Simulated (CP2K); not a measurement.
CuI (Marshite) under changes of volume

One of the cells (27.859 Å³/atom); the others are scaled copies at fixed shape and fractional positions:

```
CELL_PARAMETERS angstrom
4.28719 0.00000 0.00000
2.14359 3.71281 0.00000
2.14359 1.23760 3.50047
ATOMIC_POSITIONS crystal
I 0.00000 0.00000 0.00000
Cu 0.75000 0.75000 0.75000
```

| Property | Result |
| --- | --- |
| Program | CP2K 2026.2 |
| Functional | LDA |
| Potentials or basis | GTH_POTENTIALS I GTH-PADE-q7, Cu GTH-PADE-q11; TZVP-MOLOPT-PBE-GTH basis |
| Density cutoff | 6123 eV |
| k mesh | 8 × 8 × 8 |
| Occupations | fermi-dirac, width 0.05 eV |
| Spin | no spin polarisation |

```csv
volume (Å³/atom),energy over the lowest point (meV/atom),pressure (GPa),gap on the mesh (eV)
26.188,0.00,-0.8,1.19
26.745,?,?,?
27.302,12.93,-2.8,1.06
27.859,23.97,-3.6,1.00
28.417,37.57,-4.2,0.94
28.974,53.39,-4.8,0.89
29.531,71.15,-5.4,0.84
```

**Question.** What does the run at 26.745 Å³/atom give?

**Answer.** Energy over the lowest point 4.77 meV/atom; pressure -1.9 GPa; gap on the mesh 1.12 eV.

Worked out: A Birch-Murnaghan fit of order 3 (a polynomial in V^(-2/3)) to the other rows has its minimum at 25.77 Å³/atom, just outside them, with B0 = V·E''(V) = 56 GPa and B' = 5.1. It gives 4.81 meV/atom at 26.745 Å³/atom, against the run's 4.77, and -dE/dV = -1.9 GPa, against -1.9. A straight line through the other rows of the gap, of slope -2.92 eV per unit of ln V (its deformation potential), gives 1.12 eV, against the run's 1.12.

Energies are extrapolated to zero smearing.

Caveats: spin-orbit coupling is left out, which moves the levels of the heavy elements; the basis of atomic orbitals isn't converged, which shifts pressures, moduli and gaps.

Timing: 7 timed runs behind this (LDA single point; inputs of 2 atoms) took 81 s to 2.2 min of wall time each (median 1.7 min), on one thread of Intel Xeon Platinum 8259CL (Skylake/Cascade Lake). Launch command: `OMP_NUM_THREADS=1 cp2k.psmp -i cui_eos.inp -o cui_eos.out`. The hosts were shared with other jobs.
